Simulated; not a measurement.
**TaF3: equation of state with PBE**

Crystal: TaF3.

```xyz
4
Lattice="3.9012 0.0000 0.0000 0.0000 3.9012 0.0000 0.0000 0.0000 3.9012" Properties=species:S:1:pos:R:3 pbc="T T T"
Ta    0.0000    0.0000    0.0000
F     0.0000    0.0000    1.9506
F     0.0000    1.9506    0.0000
F     1.9506    0.0000    0.0000
```

```yaml
Program: an electronic-structure code
Task: equation of state
Functional: PBE
Potentials_or_basis: built-in PAW
Cutoff: 420 eV
Density_cutoff: 1680 eV
k_mesh: 7 × 7 × 7
Occupations: fermi-dirac, width 0.05 eV
Spin: no spin polarisation
```

```json
{"Equilibrium volume": "outside the volumes run"}
```

Energy against volume, from the lowest point:
| volume (Å³/atom) | energy (meV/atom) |
| --- | --- |
| 13.953 | 292.25 |
| 14.250 | 222.66 |
| 14.547 | 162.41 |
| 14.843 | 110.78 |
| 15.140 | 66.89 |
| 15.437 | 30.26 |
| 15.734 | 0.00 |

All runs of the series together: 28 s on 2 threads of Intel(R) Xeon(R) Processor @ 2.50GHz (Skylake/Cascade Lake) (shared host).

Spin-orbit coupling is left out, which matters for the levels of Ta.
